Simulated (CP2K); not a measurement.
Runs of CP2K 2026.2 on MnO2. The structure is trigonal, space group P-3m1 (No. 164). Conventional cell: a = 2.857 Å, b = 2.857 Å, c = 4.601 Å, α = 90.00°, β = 90.00°, γ = 120.00°. Mn (site symmetry -3m) is surrounded by 6 O at 1.90 Å. O (site symmetry 3m) is surrounded by 3 Mn at 1.90 Å. Measurements of this composition are mostly on another form, of space group No. 136.

```csv
potentials or basis,pressure (GPa),moment (μB),largest force (eV/Å)
"GTH_POTENTIALS Mn GTH-PBE-q15, O GTH-PBE-q6; DZVP-MOLOPT-SR-GTH basis",5.5,3.00,(a)
"POTENTIAL_UZH Mn GTH-SCAN-q15, O GTH-SCAN-q6; DZVP-MOLOPT-SR-GTH basis",6.9,3.00,(b)
"GTH_POTENTIALS Mn GTH-BLYP-q15, O GTH-BLYP-q6; DZVP-MOLOPT-SR-GTH basis",5.5,3.00,(c)
"POTENTIAL_UZH Mn GTH-PBE0-q15, O GTH-PBE0-q6; DZVP-MOLOPT-SR-GTH basis",7.1,3.00,0.42
"GTH_POTENTIALS Mn GTH-PADE-q15, O GTH-PADE-q6; DZVP-MOLOPT-SR-GTH basis",3.6,3.00,0.15
```

Alike in all rows: task single point; level PBE; spin collinear, ferromagnetic start; cell as given; k mesh 11 × 11 × 6; smearing fermi-dirac 0.05 eV.

Q: Estimate the missing entries.

A: (a) 0.33; (b) 0.40; (c) 0.32.

Caveats: the basis of atomic orbitals isn't converged, which shifts pressures, moduli and gaps; a cell with one magnetic atom can't hold antiferromagnetic order, which such compounds often take; the potentials were made for another functional, which shifts forces and pressure (some runs).

Timing: 5 timed runs behind this (PBE single point; inputs of 3 atoms) needed 2.4 to 3.5 min of wall time each (median 2.9 min), on one thread of Arm Neoverse V2. Launch command: `OMP_NUM_THREADS=1 cp2k.psmp -i mno2_scf.inp -o mno2_scf.out`. The hosts were shared, so the times are rough.
